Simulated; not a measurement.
# CoTe (P6_3/mmc): equation of state

How stiff is CoTe (P6_3/mmc)? Energies and pressures are computed at volumes on both sides of the relaxed cell and fitted.

The COD entry's cell or inner coordinates are ideal or old and differ from later refinements, so a difference from it is no clean test against experiment.

Method: DFT PBE, scalar-relativistic, plane waves, PAW.

**1. Starting point**

Symmetry: P6_3/mmc, No. 194, hexagonal system. The conventional cell has a = 3.913 Å, b = 3.913 Å, c = 5.293 Å, α = 90.00°, β = 90.00°, γ = 120.00°. Co (site symmetry -3m) is surrounded by 6 Te at 2.62 Å and 2 Co at 2.65 Å. Te (site symmetry -6m2) has 6 Co at 2.62 Å as nearest neighbours.

Coordinates:

```xyz
4
Lattice="3.9127 0.0000 0.0000 -1.9563 3.3885 0.0000 0.0000 0.0000 5.2930" Properties=species:S:1:pos:R:3 pbc="T T T"
Co    0.0000    0.0000    0.0000
Co    0.0000    0.0000    2.6465
Te    0.0000    2.2590    1.3233
Te    1.9563    1.1295    3.9698
```

An earlier run at PBE left this cell at 17.544 Å³/atom and 0.01 GPa (10×10×6 mesh).

Volume factors to run: 0.980, 1.020, 0.960, 1.040.

**2. At 0.980 of the relaxed volume**

input.yaml

```yaml
crystal:
  lattice:
    - [3.8863996644, 0.0, 0.0]
    - [-1.9431998322, 3.3657208386, 0.0]
    - [0.0, 0.0, 5.2574869284]
  atoms:
    - { symbol: Co, position: [0.0, 0.0, 0.0] }
    - { symbol: Co, position: [0.0, 0.0, 0.5] }
    - { symbol: Te, position: [0.3333333333, 0.6666666667, 0.25] }
    - { symbol: Te, position: [0.6666666667, 0.3333333333, 0.75] }
basis:
  ecutwfc: 420
  ecutrho_ratio: 4
kpoints:
  mp_grid: { grid: [10, 10, 6] }
hamiltonian:
  xc: pbe
scf:
  occupations: { method: gaussian, width: 0.05 }
output:
  forces: true
  stress: true
  eigenvalues: true
relax:
  f_tol: 0.01
  max_steps: 40
  cell: { stress_tol: 0.1, fix: [volume] }
```

On the command line:

```sh
$ dft run input.yaml --threads 2 --pin off --max-ram 5120MiB --backend cpu --events-out ev --progress --plain --runs-dir out
```

Standard output (excerpt; [...] marks lines left out):

```text
Warning: RAYON_NUM_THREADS=2 ignored (pool sized by the plan → 2); use --threads N
[...]
Pseudopotentials: kind: paw
Pseudopotential: Co, paw, valence charge 17, recommended cutoff 420 eV (normal), Co.paw
Pseudopotential: Te, paw, valence charge 16, recommended cutoff 420 eV (normal), Te.paw
Functional definition: PBE
[...]
Crystal: 4 atoms, lattice volume = 68.771 Å³
Basis set: ecut = 420 eV, 1361 PW (Γ), exchange–correlation on 54×54×72 points (8 copies of the dense FFT grid, shifted against one another)
Bands: 40, of which v1, the nominal top of the filled ones, is band 33 counted from 1 (32 counted from 0)
Symmetry: 24 space group operations
Space group: P63/mmc (ITA 194), of the structure as read, at distance tolerance 4.1e-5 Å
k-points: 56 of 600
[...]
SCF iter   1: F=—  HF=-24212.351725 eV  |F-HF|=—  |Δ(HF+E_count)|=         —  Δρ=3.97e-3  dr2=6.47e-3  ethr=1.77e-3  ⟨swp⟩=6.1  Hψ=8601  notcnv=0  defer=2
[...]
relax step   1: F+E_penalty+E_count = -24212.35151024 eV  Δ(F+E_penalty+E_count) = +0.000e0 eV  max|allowed force component| = 1.735e-18 eV/Å  Δτ_max = 0.0000 Å  P = +2.477 GPa  Ω = 68.771 Å³  fix = [volume]  reactions: volume +2.477 GPa  (7 SCF iters, dr2 threshold 1.00e-7 eV, accepted)
[...]
relax step   2: F+E_penalty+E_count = -24212.35151025 eV  Δ(F+E_penalty+E_count) = -8.222e-9 eV  max|allowed force component| = 1.409e-18 eV/Å  Δτ_max = 0.0000 Å  P = +2.477 GPa  Ω = 68.771 Å³  fix = [volume]  reactions: volume +2.477 GPa  stress off target by 2.23e-2 GPa on what of the [...]
SCF converged after 6 iterations
Free energy (F): -24212.351510 eV
[...]
E sigma→0 (E₀):  -24212.350069 eV
Entropy (-TS):   -0.002882 eV (-0.720 meV/atom)
Fermi energy:    16.157291 eV
[...]
--- Forces (eV/Å), atoms counted from 1 ---
  atom   1  Co     0.00000000    -0.00000000     0.00000000
  atom   2  Co     0.00000000    -0.00000000     0.00000000
  atom   3  Te     0.00000000     0.00000000     0.00000000
  atom   4  Te     0.00000000    -0.00000000     0.00000000
[...]
--- Stress (GPa, compression-positive) ---
        2.488320      -0.000000       0.000000
        0.000000       2.488320      -0.000000
        0.000000      -0.000000       2.454936
  P = ⅓ Tr σ = 2.4772 GPa (24.772 kbar)
--- Band table (eV; the first three rows and the last of 56) ---
[...]
--- Relaxed structure (1 steps of the walk, 1 accepted, 1 SCFs on fresh bases) ---
  F+E_penalty+E_count = -24212.35151025 eV   max|allowed force component| = 1.409e-18 eV/Å   (the final SCF, on the basis selected at the relaxed cell)
  cell:  # Å, volume = 68.7707 Å³
    - [3.886399664382843, 0.0, 0.0]
    - [-1.9431998321914215, 3.3657208386148585, 0.0]
    - [0.0, 0.0, 5.2574869284]
  atoms:
    - { symbol: Co, position: [0.0, 0.0, 0.0] }
    - { symbol: Co, position: [0.0, 0.0, 0.49999999999999994] }
    - { symbol: Te, position: [0.3333333333333333, 0.6666666666666667, 0.24999999999999997] }
    - { symbol: Te, position: [0.6666666666666667, 0.3333333333333333, 0.75] }
```

Run time: 9.2 s. Hardware: 2 threads of Arm Neoverse V1, shared host; peak memory 0.43 GiB.

How the relaxation went:

```csv
step,energy from step 1 (meV/atom),largest force component (eV/Å),pressure (GPa),volume (Å³/atom)
1,0.0,0.000,2.48,17.193
2,0.0,0.000,2.48,17.193
```

Step 1 is the start. Step 2 repeats the geometry before it on a plane-wave basis chosen anew for the final cell, which leaves the energy as it was. The run keeps the 24 symmetry operations that it found, so it can't reach a distortion that breaks them.

Read off: volume 17.193 Å³/atom, pressure 2.48 GPa, metallic.

**3. Volume × 1.020**

input.yaml, as its differences from that of step 2:

```diff
@@ -2,5 +2,5 @@
   lattice:
-    - [3.8863996644, 0.0, 0.0]
-    - [-1.9431998322, 3.3657208386, 0.0]
-    - [0.0, 0.0, 5.2574869284]
+    - [3.9385723284, 0.0, 0.0]
+    - [-1.9692861642, 3.4109036911, 0.0]
+    - [0.0, 0.0, 5.3280656446]
   atoms:
```

On the command line:

```sh
$ dft run input.yaml --threads 2 --pin off --max-ram 5120MiB --backend cpu --events-out ev --progress --plain --runs-dir out
```

Standard output (excerpt; [...] marks lines left out):

```text
Warning: RAYON_NUM_THREADS=2 ignored (pool sized by the plan → 2); use --threads N
[...]
[... 4 set-up lines as earlier in the session ...]
[...]
Crystal: 4 atoms, lattice volume = 71.578 Å³
Basis set: ecut = 420 eV, 1397 PW (Γ), exchange–correlation on 54×54×72 points (8 copies of the dense FFT grid, shifted against one another)
Bands: 40, of which v1, the nominal top of the filled ones, is band 33 counted from 1 (32 counted from 0)
[... 1 set-up line as earlier in the session ...]
Space group: P63/mmc (ITA 194), of the structure as read, at distance tolerance 4.2e-5 Å
k-points: 56 of 600
[...]
SCF iter   1: F=—  HF=-24212.352347 eV  |F-HF|=—  |Δ(HF+E_count)|=         —  Δρ=3.26e-3  dr2=4.30e-3  ethr=1.77e-3  ⟨swp⟩=6.1  Hψ=8595  notcnv=0  defer=7
[...]
  atom   2  Co     0.00000000    -0.00000000     0.00000000
  atom   3  Te    -0.00000000    -0.00000000    -0.00000000
  atom   4  Te     0.00000000     0.00000000     0.00000000
[...]
--- Stress (GPa, compression-positive) ---
       -2.192283       0.000000       0.000000
        0.000000      -2.192283       0.000000
        0.000000       0.000000      -2.155165
  P = ⅓ Tr σ = -2.1799 GPa (-21.799 kbar)
--- Band table (eV; the first three rows and the last of 56) ---
[...]
--- Relaxed structure (1 steps of the walk, 1 accepted, 1 SCFs on fresh bases) ---
  F+E_penalty+E_count = -24212.35249062 eV   max|allowed force component| = 3.759e-18 eV/Å   (the final SCF, on the basis selected at the relaxed cell)
  cell:  # Å, volume = 71.5777 Å³
    - [3.9385723284364733, 0.0, 0.0]
    - [-1.9692861642182367, 3.4109036910684134, 0.0]
    - [0.0, 0.0, 5.3280656446]
  atoms:
    - { symbol: Co, position: [0.0, 0.0, 0.0] }
    - { symbol: Co, position: [0.0, 0.0, 0.5] }
    - { symbol: Te, position: [0.33333333333333326, 0.6666666666666666, 0.25] }
    - { symbol: Te, position: [0.6666666666666669, 0.33333333333333326, 0.75] }
```

Run time: 9.7 s. Hardware: 2 threads of Arm Neoverse V1, shared host; peak memory 0.44 GiB.

Relaxation path:

```csv
step,energy from step 1 (meV/atom),largest force component (eV/Å),pressure (GPa),volume (Å³/atom)
1,0.0,0.000,-2.18,17.894
2,0.0,0.000,-2.18,17.894
```

Step 1 is the start. Step 2 repeats the geometry before it on a plane-wave basis chosen anew for the final cell, which leaves the energy as it was. The run keeps the 24 symmetry operations that it found, so it can't reach a distortion that breaks them.

Read off: volume 17.894 Å³/atom, pressure -2.18 GPa, metallic.

**4. Scaling the volume by 0.960**

input.yaml, as its differences from that of step 3:

```diff
@@ -2,5 +2,5 @@
   lattice:
-    - [3.9385723284, 0.0, 0.0]
-    - [-1.9692861642, 3.4109036911, 0.0]
-    - [0.0, 0.0, 5.3280656446]
+    - [3.8597796532, 0.0, 0.0]
+    - [-1.9298898266, 3.3426672327, 0.0]
+    - [0.0, 0.0, 5.2214756138]
   atoms:
```

On the command line:

```sh
$ dft run input.yaml --threads 2 --pin off --max-ram 5120MiB --backend cpu --events-out ev --progress --plain --runs-dir out
```

Standard output (excerpt; [...] marks lines left out):

```text
Warning: RAYON_NUM_THREADS=2 ignored (pool sized by the plan → 2); use --threads N
[...]
[... 4 set-up lines as earlier in the session ...]
[...]
Crystal: 4 atoms, lattice volume = 67.367 Å³
Basis set: ecut = 420 eV, 1301 PW (Γ), exchange–correlation on 54×54×72 points (8 copies of the dense FFT grid, shifted against one another)
Bands: 40, of which v1, the nominal top of the filled ones, is band 33 counted from 1 (32 counted from 0)
[... 2 set-up lines as earlier in the session ...]
k-points: 56 of 600
[...]
SCF iter   1: F=—  HF=-24212.318388 eV  |F-HF|=—  |Δ(HF+E_count)|=         —  Δρ=4.26e-3  dr2=7.35e-3  ethr=1.77e-3  ⟨swp⟩=6.2  Hψ=8652  notcnv=0  defer=2
[...]
  atom   3  Te     0.00000000    -0.00000000     0.00000000
  atom   4  Te    -0.00000000     0.00000000     0.00000000
[...]
--- Stress (GPa, compression-positive) ---
        5.260211       0.000000       0.000000
       -0.000000       5.260211       0.000000
        0.000000       0.000000       5.223695
  P = ⅓ Tr σ = 5.2480 GPa (52.480 kbar)
--- Band table (eV; the first three rows and the last of 56) ---
[...]
--- Relaxed structure (1 steps of the walk, 1 accepted, 1 SCFs on fresh bases) ---
  F+E_penalty+E_count = -24212.31792051 eV   max|allowed force component| = 4.915e-18 eV/Å   (the final SCF, on the basis selected at the relaxed cell)
  cell:  # Å, volume = 67.3673 Å³
    - [3.8597796532106865, 0.0, 0.0]
    - [-1.9298898266053433, 3.3426672326907454, 0.0]
    - [0.0, 0.0, 5.2214756138]
  atoms:
    - { symbol: Co, position: [0.0, 0.0, 0.0] }
    - { symbol: Co, position: [0.0, 0.0, 0.5] }
    - { symbol: Te, position: [0.3333333333333333, 0.6666666666666667, 0.25] }
    - { symbol: Te, position: [0.6666666666666667, 0.3333333333333333, 0.7500000000000001] }
```

Wall time 9.2 s (2 threads of Arm Neoverse V1, shared host); peak memory 0.43 GiB.

The steps of the relaxation:

```csv
step,energy from step 1 (meV/atom),largest force component (eV/Å),pressure (GPa),volume (Å³/atom)
1,0.0,0.000,5.25,16.842
2,0.0,0.000,5.25,16.842
```

Step 1 is the start. Step 2 repeats the geometry before it on a plane-wave basis chosen anew for the final cell, which leaves the energy as it was. The run keeps the 24 symmetry operations that it found, so it can't reach a distortion that breaks them.

Read off: volume 16.842 Å³/atom, pressure 5.25 GPa, no gap.

**5. At 1.040 of the relaxed volume**

input.yaml, as its differences from that of step 4:

```diff
@@ -2,5 +2,5 @@
   lattice:
-    - [3.8597796532, 0.0, 0.0]
-    - [-1.9298898266, 3.3426672327, 0.0]
-    - [0.0, 0.0, 5.2214756138]
+    - [3.9641481901, 0.0, 0.0]
+    - [-1.982074095, 3.433053037, 0.0]
+    - [0.0, 0.0, 5.3626644429]
   atoms:
```

On the command line:

```sh
$ dft run input.yaml --threads 2 --pin off --max-ram 5120MiB --backend cpu --events-out ev --progress --plain --runs-dir out
```

Standard output (excerpt; [...] marks lines left out):

```text
Warning: RAYON_NUM_THREADS=2 ignored (pool sized by the plan → 2); use --threads N
[...]
[... 4 set-up lines as earlier in the session ...]
[...]
Crystal: 4 atoms, lattice volume = 72.981 Å³
Basis set: ecut = 420 eV, 1421 PW (Γ), exchange–correlation on 54×54×72 points (8 copies of the dense FFT grid, shifted against one another)
Bands: 40, of which v1, the nominal top of the filled ones, is band 33 counted from 1 (32 counted from 0)
[... 2 set-up lines as earlier in the session ...]
k-points: 56 of 600
[...]
SCF iter   1: F=—  HF=-24212.324381 eV  |F-HF|=—  |Δ(HF+E_count)|=         —  Δρ=2.80e-3  dr2=2.98e-3  ethr=1.77e-3  ⟨swp⟩=6.2  Hψ=8644  notcnv=0  defer=5
[...]
  atom   3  Te    -0.00000000    -0.00000000     0.00000000
  atom   4  Te     0.00000000     0.00000000     0.00000000
[...]
--- Stress (GPa, compression-positive) ---
       -4.154514      -0.000000       0.000000
        0.000000      -4.154514       0.000000
        0.000000       0.000000      -4.061243
  P = ⅓ Tr σ = -4.1234 GPa (-41.234 kbar)
--- Band table (eV; the first three rows and the last of 56) ---
[...]
--- Relaxed structure (1 steps of the walk, 1 accepted, 1 SCFs on fresh bases) ---
  F+E_penalty+E_count = -24212.32469605 eV   max|allowed force component| = 1.238e-18 eV/Å   (the final SCF, on the basis selected at the relaxed cell)
  cell:  # Å, volume = 72.9812 Å³
    - [3.964148190104212, -2.886755176243154e-11, 0.0]
    - [-1.982074095027106, 3.4330530370107857, 0.0]
    - [0.0, 0.0, 5.3626644429]
  atoms:
    - { symbol: Co, position: [0.0, 0.0, 0.0] }
    - { symbol: Co, position: [0.0, 0.0, 0.49999999999999994] }
    - { symbol: Te, position: [0.3333333333333333, 0.6666666666666667, 0.24999999999999997] }
    - { symbol: Te, position: [0.6666666666666669, 0.3333333333333333, 0.75] }
```

Wall time 9.6 s (2 threads of Arm Neoverse V1, shared host); peak memory 0.44 GiB.

How the relaxation went:

```csv
step,energy from step 1 (meV/atom),largest force component (eV/Å),pressure (GPa),volume (Å³/atom)
1,0.0,0.000,-4.12,18.245
2,0.0,0.000,-4.12,18.245
```

Step 1 is the start. Step 2 repeats the geometry before it on a plane-wave basis chosen anew for the final cell, which leaves the energy as it was.

Read off: volume 18.245 Å³/atom, pressure -4.12 GPa, metallic.

**6. The fit**

Energies have the smearing extrapolated to zero and count from the lowest point.

```csv
volume (Å³/atom),energy (meV/atom),pressure (GPa),gap (eV)
16.842,11.10,5.25,metal
17.193,2.68,2.48,metal
17.544,0.00,0.01,metal
17.894,2.43,-2.18,metal
18.245,9.41,-4.12,metal
```

volume (Å³/atom), energy (meV/atom) and a bar:
```
    16.84       11.1 ##############################
    17.19        2.7 #######
    17.54        0.0 
    17.89        2.4 #######
    18.25        9.4 #########################
```

**7. Results**

```
          quantity           value
                V0  17.545 Å³/atom
                B0         116 GPa
               B0′             4.8
scatter of the fit  0.000 meV/atom
```

**Reading.** A third-order Birch–Murnaghan fit puts the minimum at 17.55 Å³/atom with a bulk modulus of 116 GPa. One per cent of compression takes about 1.2 GPa. These are values at 0 K without zero-point motion. Spin polarisation wasn't allowed in this run. Spin–orbit coupling is left out, though the cell holds Te; it can open a gap where p bands cross.
